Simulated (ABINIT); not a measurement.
# NbC (Niobocarbide) (Fm-3m) in ABINIT: a series of runs

The runs below take NbC (Niobocarbide) through band structure, equation of state, with LDA, r2SCAN, RPBE, PBEsol, BP86+D3(BJ).

Everything below comes from runs of ABINIT 10.8.3 (patched build). Logs are shortened: lines on timing, memory, paths and dates and some standing lists are left out, and cuts for length are marked. The log counts tension as positive stress, the text compression.

### 1 The structure

It takes space group Fm-3m (No. 225, cubic). The conventional cell has a = 4.469 Å, b = 4.469 Å, c = 4.469 Å, α = 90.00°, β = 90.00°, γ = 90.00°. Nb (site symmetry m-3m) is surrounded by 6 C at 2.23 Å. C (site symmetry m-3m) has 6 Nb at 2.23 Å as nearest neighbours.

### 2 Band structure, LDA

The input, run.abi:

```
ndtset 2

pp_dirpath "./"
pseudos "Nb.upf, C.upf"

acell 5.9717819488 5.9717819488 5.9717819488
rprim
     0.0000000000     0.7071067812     0.7071067812
     0.7071067812     0.0000000000     0.7071067812
     0.7071067812     0.7071067812     0.0000000000
ntypat 2
znucl 41 6
natom 2
typat 1 2
xred
     0.0000000000     0.0000000000     0.0000000000
     0.5000000000     0.5000000000     0.5000000000

ecut 41.0

ixc 7

occopt 3
tsmear 0.05 eV

nstep 100

iomode 3
prtwf 0
prteig 0
prtebands 0
enunit 1
prtden1 1

kptopt1 1
ngkpt1 10 10 10
nshiftk1 1
shiftk1 0.0 0.0 0.0
nband1 13
tolvrs1 1.0e-10

iscf2 -2
getden2 1
nband2 17
nbdbuf2 2
tolwfr2 1.0e-12
kptopt2 -9
ndivsm2 8
prteig2 1
prtvol2 -3
kptbounds2
     0.0000000000     0.0000000000     0.0000000000
     0.5000000000     0.0000000000     0.5000000000
     0.5000000000     0.2500000000     0.7500000000
     0.3750000000     0.3750000000     0.7500000000
     0.0000000000     0.0000000000     0.0000000000
     0.5000000000     0.5000000000     0.5000000000
     0.6250000000     0.2500000000     0.6250000000
     0.5000000000     0.2500000000     0.7500000000
     0.5000000000     0.5000000000     0.5000000000
     0.3750000000     0.3750000000     0.7500000000
```

Potentials or basis: PseudoDojo NC SR LDA v0.4.1 standard.

The run is started by

```console
$ abinit run.abi > log 2>&1
```

run.abo:

```text
.Version 10.8.3 of ABINIT
 DATASET    1 : space group Fm -3 m (#225); Bravais cF (face-center cubic)
================================================================================
 Values of the parameters that define the memory need for DATASET  1.
     intxc =       0    ionmov =       0      iscf =       7    lmnmax =       6
     lnmax =       6     mgfft =      36  mpssoang =       3    mqgrid =    3001
     natom =       2  nloc_mem =       1    nspden =       1   nspinor =       1
    nsppol =       1      nsym =      48    n1xccc =    2501    ntypat =       2
    occopt =       3   xclevel =       1
       mpw =        1906          nfft =       46656          nkpt =          47
================================================================================
================================================================================

 DATASET    2 : space group Fm -3 m (#225); Bravais cF (face-center cubic)
================================================================================
 Values of the parameters that define the memory need for DATASET  2.
     intxc =       0    ionmov =       0      iscf =      -2    lmnmax =       6
     lnmax =       6     mgfft =      36  mpssoang =       3    mqgrid =    3001
     natom =       2  nloc_mem =       1    nspden =       1   nspinor =       1
    nsppol =       1      nsym =      48    n1xccc =    2501    ntypat =       2
    occopt =       3   xclevel =       1
       mpw =        1909          nfft =       46656          nkpt =         139
================================================================================
================================================================================

--------------------------------------------------------------------------------
------------- Echo of variables that govern the present computation ------------
--------------------------------------------------------------------------------
 -outvars: echo values of preprocessed input variables --------
            acell      5.9717819488E+00  5.9717819488E+00  5.9717819488E+00 Bohr
              amu      9.29063800E+01  1.20110000E+01
             ecut      4.10000000E+01 Hartree
           enunit           1
           getden1          0
           getden2          1
             iscf1          7
             iscf2         -2
              ixc           7
           jdtset        1    2
           kptopt1          1
           kptopt2         -9
         kptrlatt       10    0    0      0   10    0      0    0   10
          kptrlen1     5.97178195E+01
          kptrlen2     3.00000000E+01
            natom           2
            nband1         13
            nband2         17
           nbdbuf1          0
           nbdbuf2          2
           ndtset           2
           ndivsm1          0
           ndivsm2          8
            ngfft          36      36      36
             nkpt1         47
             nkpt2        139
            nstep         100
             nsym          48
           ntypat           2
           occopt           3
        prtebands           0
           prteig1          0
           prteig2          1
           prtvol1          0
           prtvol2         -3
            prtwf           0
            rprim      0.0000000000E+00  7.0710678120E-01  7.0710678120E-01
                       7.0710678120E-01  0.0000000000E+00  7.0710678120E-01
                       7.0710678120E-01  7.0710678120E-01  0.0000000000E+00
           shiftk1     0.00000000E+00  0.00000000E+00  0.00000000E+00
           shiftk2     5.00000000E-01  5.00000000E-01  5.00000000E-01
          spgroup         225
           tolvrs1     1.00000000E-10
           tolvrs2     0.00000000E+00
           tolwfr1     0.00000000E+00
           tolwfr2     1.00000000E-12
           tsmear      1.83746611E-03 Hartree
            typat      1  2
           xangst      0.0000000000E+00  0.0000000000E+00  0.0000000000E+00
                       2.2345499985E+00  2.2345499985E+00  2.2345499985E+00
[... 36 lines left out ...]
- [  4.2226875,   4.2226875,   0.0000000, ]
lattice_lengths: [   5.97178,    5.97178,    5.97178, ]
lattice_angles: [ 60.000,  60.000,  60.000, ] # degrees, (23, 13, 12)
lattice_volume:   1.5059024E+02
convergence: {deltae:  0.000E+00, res2:  0.000E+00, residm:  9.993E-13, diffor:  0.000E+00, }
etotal    :  -6.84251119E+01
entropy   :   0.00000000E+00
fermie    :   5.51998547E-01
cartesian_stress_tensor: null
pressure_GPa: null
xred      :
- [  0.0000E+00,   0.0000E+00,   0.0000E+00, Nb]
- [  5.0000E-01,   5.0000E-01,   5.0000E-01,  C]
cartesian_forces: null
force_length_stats: {min: null, max: null, mean: null, }
...

 Integrated electronic density in atomic spheres:
 ------------------------------------------------
 Atom  Sphere_radius  Integrated_density
    1        2.00000          9.40832594
    2        2.00000          3.99042812
================================================================================

 ----iterations are completed or convergence reached----

 Mean square residual over all n,k,spin=   45.831E-14; max=  99.932E-14
 reduced coordinates (array xred) for    2 atoms
       0.000000000000      0.000000000000      0.000000000000
       0.500000000000      0.500000000000      0.500000000000

 cartesian coordinates (angstrom) at end:
    1      0.00000000000000     0.00000000000000     0.00000000000000
    2      2.23454999851671     2.23454999851671     2.23454999851671
 length scales=  5.971781948800  5.971781948800  5.971781948800 bohr
              =  3.160130913643  3.160130913643  3.160130913643 angstroms
 Eigenvalues (   eV  ) for nkpt= 139  k points:
 kpt#   1, nband= 17, wtk=  1.00000, kpt=  0.0000  0.0000  0.0000 (reduced coord)
 -40.49826  -16.27376  -16.27376  -16.27376    1.78885   13.75328   13.75328   13.75328
  14.88670   14.88670   14.88670   15.44289   15.44289   22.81639   25.14838   37.48646
  37.48647
 kpt#   2, nband= 17, wtk=  1.00000, kpt=  0.0217  0.0000  0.0217 (reduced coord)
 -40.49760  -16.27771  -16.27513  -16.27513    1.80513   13.71048   13.71048   13.73356
  14.46668   14.95142   14.95142   15.44939   15.86410   22.84621   25.18818   37.32725
  37.37904
 kpt#   3, nband= 17, wtk=  1.00000, kpt=  0.0435  0.0000  0.0435 (reduced coord)
 -40.49560  -16.28947  -16.27922  -16.27922    1.85349   13.60554   13.60554   13.67544
  13.86362   15.12170   15.12170   15.46880   16.46976   22.93620   25.30636   36.91548
  37.10133
 kpt#   4, nband= 17, wtk=  1.00000, kpt=  0.0652  0.0000  0.0652 (reduced coord)
 -40.49232  -16.30874  -16.28596  -16.28596    1.93260   13.25969   13.47665   13.47665
  13.58187   15.35806   15.35806   15.50092   17.07522   23.08773   25.49947   36.36424
  36.39945
 kpt#   5, nband= 17, wtk=  1.00000, kpt=  0.0870  0.0000  0.0870 (reduced coord)
[... 525 lines left out ...]
  15.40687   17.30979   18.38194   21.14091   21.68365   25.93637   27.74820   28.70581
  31.62831
 kpt# 137, nband= 17, wtk=  1.00000, kpt=  0.3929  0.3929  0.7143 (reduced coord)
 -40.35945  -16.89225  -16.75272  -16.47147    4.08624    9.59105   10.79968   11.27104
  15.18564   17.38091   18.44761   21.01331   21.35829   26.38752   27.51406   28.69193
  32.18209
 kpt# 138, nband= 17, wtk=  1.00000, kpt=  0.3839  0.3839  0.7321 (reduced coord)
 -40.35752  -16.88396  -16.76582  -16.48276    3.97571    9.77995   10.85283   11.43689
  14.97440   17.46625   18.48985   20.96914   21.02330   26.74022   27.24516   28.77943
  32.69850
 kpt# 139, nband= 17, wtk=  1.00000, kpt=  0.3750  0.3750  0.7500 (reduced coord)
 -40.35629  -16.89453  -16.75490  -16.49269    3.87951    9.93682   10.89676   11.60005
  14.77868   17.56265   18.50020   20.68125   21.01683   26.94668   26.97625   28.98493
  32.99126

== END DATASET(S) ==============================================================
================================================================================

 -outvars: echo values of variables after computation  --------
            acell      5.9717819488E+00  5.9717819488E+00  5.9717819488E+00 Bohr
           etotal1    -6.8425111867E+01
            fcart1    -0.0000000000E+00 -0.0000000000E+00 -0.0000000000E+00
                      -0.0000000000E+00 -0.0000000000E+00 -0.0000000000E+00
            rprim      0.0000000000E+00  7.0710678120E-01  7.0710678120E-01
                       7.0710678120E-01  0.0000000000E+00  7.0710678120E-01
                       7.0710678120E-01  7.0710678120E-01  0.0000000000E+00
           strten1     2.9459084851E-04  2.9459084851E-04  2.9459084851E-04
                       0.0000000000E+00  0.0000000000E+00  0.0000000000E+00
           xangst      0.0000000000E+00  0.0000000000E+00  0.0000000000E+00
                       2.2345499985E+00  2.2345499985E+00  2.2345499985E+00
             xred      0.0000000000E+00  0.0000000000E+00  0.0000000000E+00
                       5.0000000000E-01  5.0000000000E-01  5.0000000000E-01
 Calculation completed.
```

Run time: 1.8 min. Hardware: 1 thread of Arm Neoverse V1, shared host; peak memory 0.13 GiB.

Results:

```yaml
Free_energy: -1861.9421 eV
Pressure: -8.7 GPa
Band_gap_on_the_k_mesh: none (metal or under the smearing width)
Valence_electrons_inside_the_program's_atomic_spheres: Nb 9.41; C 3.99
```

Levels at the corners of the path, in eV from the Fermi level:
```
point  band 5  band 6  band 7  band 8  band 9  band 10  band 11  band 12
    Γ  -13.23   -1.27   -1.27   -1.27   -0.13    -0.13    -0.13     0.42
    X  -11.88   -4.13   -3.75   -1.22   -1.22     2.07     3.29     3.29
    W  -11.05   -4.57   -4.30   -4.30    1.60     1.60     3.30     5.26
    K  -11.14   -5.08   -4.12   -3.42   -0.24     2.54     3.48     5.66
    Γ  -13.23   -1.27   -1.27   -1.27   -0.13    -0.13    -0.13     0.42
    L   -9.49   -7.50   -5.06   -5.06    2.19     2.19     3.61     5.93
    U  -11.14   -5.08   -4.12   -3.42   -0.24     2.54     3.48     5.66
    W  -11.05   -4.57   -4.30   -4.30    1.60     1.60     3.30     5.26
    L   -9.49   -7.50   -5.06   -5.06    2.19     2.19     3.61     5.93
    K  -11.14   -5.08   -4.12   -3.42   -0.24     2.54     3.48     5.66
```

### 3 Band structure, r2SCAN

run.abi, as its differences from that of step 2:

```diff
@@ -1,11 +1,14 @@
+# Datasets: ground state, then fixed potential
 ndtset 2
 
+# Pseudopotentials
 pp_dirpath "./"
-pseudos "Nb.upf, C.upf"
+pseudos "Nb.GGA_PBE-JTH.xml, C.GGA_PBE-JTH.xml"
 
-acell 5.9717819488 5.9717819488 5.9717819488
+# Structure
+acell 3*1.0 Angstrom
 rprim
-     0.0000000000     0.7071067812     0.7071067812
-     0.7071067812     0.0000000000     0.7071067812
-     0.7071067812     0.7071067812     0.0000000000
+     0.0000000000     2.2345500000     2.2345500000
+     2.2345500000     0.0000000000     2.2345500000
+     2.2345500000     2.2345500000     0.0000000000
 ntypat 2
@@ -18,6 +21,12 @@
 
-ecut 41.0
+# Plane-wave basis
+ecut 24.0
+pawecutdg 46.0
 
-ixc 7
+# Exchange and correlation
+ixc -497498
+usekden 1
+pawxcdev 0
 
+# Bands and occupations
 occopt 3
@@ -25,4 +34,6 @@
 
+# SCF cycle
 nstep 100
 
+# Output
 iomode 3
@@ -33,3 +44,5 @@
 prtden1 1
+prtkden1 1
 
+# Dataset 1
 kptopt1 1
@@ -39,6 +52,8 @@
 nband1 13
-tolvrs1 1.0e-10
+tolvrs1 1.0e-7
 
+# Dataset 2: bands along G-X-W-K-G-L-U-W-L-K
 iscf2 -2
 getden2 1
+getkden2 1
 nband2 17
@@ -47,3 +62,3 @@
 kptopt2 -9
-ndivsm2 8
+ndivsm2 5
 prteig2 1
```

Potentials or basis: JTH PAW PBE v2.0.

The run is started by

```console
$ abinit run.abi > log 2>&1
```

Wall time 2.7 min (1 thread of Arm Neoverse V1, shared host); peak memory 0.14 GiB.

The run converged. Its results:

| Item | Value |
| --- | --- |
| Free energy | -1341.8016 eV |
| Pressure | 3.7 GPa |
| Band gap on the k mesh | none (metal or under the smearing width) |
| Valence electrons inside the program's atomic spheres | Nb 10.14; C 2.45 |

Levels at the corners of the path, in eV from the Fermi level:
```tsv
point	band 5	band 6	band 7	band 8	band 9	band 10	band 11	band 12
Γ	-14.23	-1.24	-1.24	-1.24	-0.26	-0.26	-0.26	0.41
X	-12.91	-4.18	-4.03	-1.40	-1.40	2.09	3.44	3.44
W	-12.08	-4.86	-4.52	-4.52	1.69	1.69	3.45	5.50
K	-12.17	-5.31	-4.38	-3.68	-0.23	2.68	3.65	5.84
Γ	-14.23	-1.24	-1.24	-1.24	-0.26	-0.26	-0.26	0.41
L	-10.52	-7.81	-5.37	-5.37	2.32	2.32	3.84	6.23
U	-12.17	-5.31	-4.38	-3.68	-0.23	2.68	3.65	5.84
W	-12.08	-4.86	-4.52	-4.52	1.69	1.69	3.45	5.50
L	-10.52	-7.81	-5.37	-5.37	2.32	2.32	3.84	6.23
K	-12.17	-5.31	-4.38	-3.68	-0.23	2.68	3.65	5.84
```

Caveat: totals of a meta-GGA on PAW files have another zero than those of a GGA; the PAW data sets were made with another functional, which shifts forces and pressure a little.

### 4 Band structure, RPBE

run.abi, as its differences from that of step 3:

```diff
@@ -22,9 +22,7 @@
 # Plane-wave basis
-ecut 24.0
-pawecutdg 46.0
+ecut 20.0
+pawecutdg 40.0
 
 # Exchange and correlation
-ixc -497498
-usekden 1
-pawxcdev 0
+ixc 15
 
@@ -32,3 +30,3 @@
 occopt 3
-tsmear 0.05 eV
+tsmear 0.00183747
 
@@ -42,5 +40,3 @@
 prtebands 0
-enunit 1
 prtden1 1
-prtkden1 1
 
@@ -52,3 +48,3 @@
 nband1 13
-tolvrs1 1.0e-7
+tolvrs1 1.0e-9
 
@@ -57,3 +53,2 @@
 getden2 1
-getkden2 1
 nband2 17
@@ -62,3 +57,3 @@
 kptopt2 -9
-ndivsm2 5
+ndivsm2 8
 prteig2 1
```

The run is started by

```console
$ abinit run.abi > log 2>&1
```

Run time: 42 s. Hardware: 1 thread of Arm Neoverse V1, shared host; peak memory 0.12 GiB.

The run converged. Its results:

```
Free energy                                           : -1720.4783 eV
Pressure                                              : 6.2 GPa
Band gap on the k mesh                                : none (metal or under the smearing width)
Valence electrons inside the program's atomic spheres : Nb 10.16; C 2.44
```

Levels at the corners of the path, in eV from the Fermi level:
| point | band 4 | band 5 | band 6 | band 7 | band 8 | band 9 | band 10 | band 11 | band 12 | band 13 |
| --- | --- | --- | --- | --- | --- | --- | --- | --- | --- | --- |
| Γ | -31.43 | -13.42 | -1.24 | -1.24 | -1.24 | -0.16 | -0.16 | -0.16 | 0.40 | 0.40 |
| X | -31.72 | -12.10 | -4.11 | -3.80 | -1.25 | -1.25 | 2.04 | 3.30 | 3.30 | 6.51 |
| W | -31.74 | -11.29 | -4.57 | -4.32 | -4.32 | 1.61 | 1.61 | 3.31 | 5.26 | 5.43 |
| K | -31.65 | -11.38 | -5.09 | -4.16 | -3.44 | -0.24 | 2.55 | 3.49 | 5.63 | 5.91 |
| Γ | -31.43 | -13.42 | -1.24 | -1.24 | -1.24 | -0.16 | -0.16 | -0.16 | 0.40 | 0.40 |
| L | -31.52 | -9.79 | -7.49 | -5.06 | -5.06 | 2.20 | 2.20 | 3.65 | 5.82 | 9.00 |
| U | -31.65 | -11.38 | -5.09 | -4.16 | -3.44 | -0.24 | 2.55 | 3.49 | 5.63 | 5.91 |
| W | -31.74 | -11.29 | -4.57 | -4.32 | -4.32 | 1.61 | 1.61 | 3.31 | 5.26 | 5.43 |
| L | -31.52 | -9.79 | -7.49 | -5.06 | -5.06 | 2.20 | 2.20 | 3.65 | 5.82 | 9.00 |
| K | -31.65 | -11.38 | -5.09 | -4.16 | -3.44 | -0.24 | 2.55 | 3.49 | 5.63 | 5.91 |

Caveat: the PAW data sets were made with another functional, which shifts forces and pressure a little.

### 5 Band structure, PBEsol

run.abi, as its differences from that of step 4:

```diff
@@ -5,3 +5,3 @@
 pp_dirpath "./"
-pseudos "Nb.GGA_PBE-JTH.xml, C.GGA_PBE-JTH.xml"
+pseudos "Nb.upf, C.upf"
 
@@ -22,7 +22,6 @@
 # Plane-wave basis
-ecut 20.0
-pawecutdg 40.0
+ecut 41.0
 
 # Exchange and correlation
-ixc 15
+ixc -116133
 
@@ -40,2 +39,3 @@
 prtebands 0
+enunit 1
 prtden1 1
@@ -48,3 +48,3 @@
 nband1 13
-tolvrs1 1.0e-9
+tolvrs1 1.0e-10
 
@@ -57,3 +57,3 @@
 kptopt2 -9
-ndivsm2 8
+ndivsm2 5
 prteig2 1
```

Potentials or basis: PseudoDojo NC SR PBEsol v0.4 stringent.

The run is started by

```console
$ abinit run.abi > log 2>&1
```

Run time: 79 s. Hardware: 1 thread of Arm Neoverse V1, shared host; peak memory 0.11 GiB.

It converged, with:

- Free energy: -1858.6298 eV
- Pressure: -3.8 GPa
- Band gap on the k mesh: none (metal or under the smearing width)
- Valence electrons inside the program's atomic spheres: Nb 9.40; C 3.99

Levels at the corners of the path, in eV from the Fermi level:
```
point  band 4  band 5  band 6  band 7  band 8  band 9  band 10  band 11  band 12  band 13
    Γ  -31.32  -13.36   -1.27   -1.27   -1.27   -0.12    -0.12    -0.12     0.42     0.42
    X  -31.61  -12.00   -4.16   -3.79   -1.23   -1.23     2.07     3.31     3.31     6.60
    W  -31.62  -11.18   -4.58   -4.34   -4.34    1.61     1.61     3.32     5.27     5.51
    K  -31.53  -11.27   -5.12   -4.16   -3.43   -0.25     2.56     3.51     5.67     5.98
    Γ  -31.32  -13.36   -1.27   -1.27   -1.27   -0.12    -0.12    -0.12     0.42     0.42
    L  -31.40   -9.64   -7.53   -5.07   -5.07    2.21     2.21     3.64     5.83     9.04
    U  -31.53  -11.27   -5.12   -4.16   -3.43   -0.25     2.56     3.51     5.67     5.98
    W  -31.62  -11.18   -4.58   -4.34   -4.34    1.61     1.61     3.32     5.27     5.51
    L  -31.40   -9.64   -7.53   -5.07   -5.07    2.21     2.21     3.64     5.83     9.04
    K  -31.53  -11.27   -5.12   -4.16   -3.43   -0.25     2.56     3.51     5.67     5.98
```

### 6 Equation of state, BP86+D3(BJ)

The input, run.abi:

```
# Datasets: one volume each
ndtset 7
getwfk -1
scalecart1 3*0.9795861087
scalecart2 3*0.9864848297
scalecart3 3*0.9932883884
scalecart4 3*1.0000000000
scalecart5 3*1.0066227096
scalecart6 3*1.0131594038
scalecart7 3*1.0196128224

# Pseudopotentials
pp_dirpath "./"
pseudos "Nb.GGA_PBE-JTH.xml, C.GGA_PBE-JTH.xml"

# Structure
acell 3.1601309158 3.1601309158 3.1601309158 Angstrom
rprim
     0.0000000000     0.7071067812     0.7071067812
     0.7071067812     0.0000000000     0.7071067812
     0.7071067812     0.7071067812     0.0000000000
ntypat 2
znucl 41 6
natom 2
typat 1 2
xred
     0.0000000000     0.0000000000     0.0000000000
     0.5000000000     0.5000000000     0.5000000000

# Plane-wave basis
ecut 20.0
pawecutdg 40.0

# k points
kptopt 1
ngkpt 10 10 10
nshiftk 1
shiftk 0.0 0.0 0.0

# Exchange and correlation
ixc -106132
vdw_xc 7

# Bands and occupations
nband 13
occopt 3
tsmear 0.05 eV

# SCF cycle
nstep 100
tolvrs 1.0e-9

# Output
iomode 3
prtwf 1
prtden 0
prteig 0
prtebands 0
```

Potentials or basis: JTH PAW PBE v2.0.

The run is started by

```console
$ abinit run.abi > log 2>&1
```

It took 1.7 min on 1 thread of Arm Neoverse V1, shared host; peak memory 0.14 GiB.

Results (log left out):

| Property | Result |
| --- | --- |
| Equilibrium volume | 10.72 Å³/atom |
| Bulk modulus | 332 GPa |
| Pressure derivative of the bulk modulus | 4.3 |

Energy against volume, from the lowest point:
```csv
volume (Å³/atom),energy (meV/atom)
10.488,5.39
10.711,0.00
10.934,4.38
11.158,17.44
11.381,38.14
11.604,65.91
11.827,99.90
```

Caveat: pressures at fixed basis lie under the slope of the energies; the PAW data sets were made with another functional, which shifts forces and pressure a little.

### 7 Summary

```csv
task,level,potentials or basis,cutoff (eV),fine-grid cutoff,gap on the mesh (eV),pressure (GPa)
band structure,LDA,PseudoDojo NC SR LDA v0.4.1 standard,1116,-,none,-8.7
band structure,r2SCAN,JTH PAW PBE v2.0,653,1251.72 eV,none,3.7
band structure,RPBE,JTH PAW PBE v2.0,544,1088.46 eV,none,6.2
band structure,PBEsol,PseudoDojo NC SR PBEsol v0.4 stringent,1116,-,none,-3.8
equation of state,BP86+D3(BJ),JTH PAW PBE v2.0,544,1088.46 eV,-,-
```

Alike in all rows: no spin polarisation; cell as given; k mesh 10 × 10 × 10; smearing fermi-dirac 0.05 eV.

Caveats: the PAW data sets were made with another functional, which shifts forces and pressure a little (some runs); totals of a meta-GGA on PAW files have another zero than those of a GGA (some runs); pressures at fixed basis lie under the slope of the energies (some runs).

Total energies depend on the potentials used, so only differences within one code and one set of settings carry meaning.
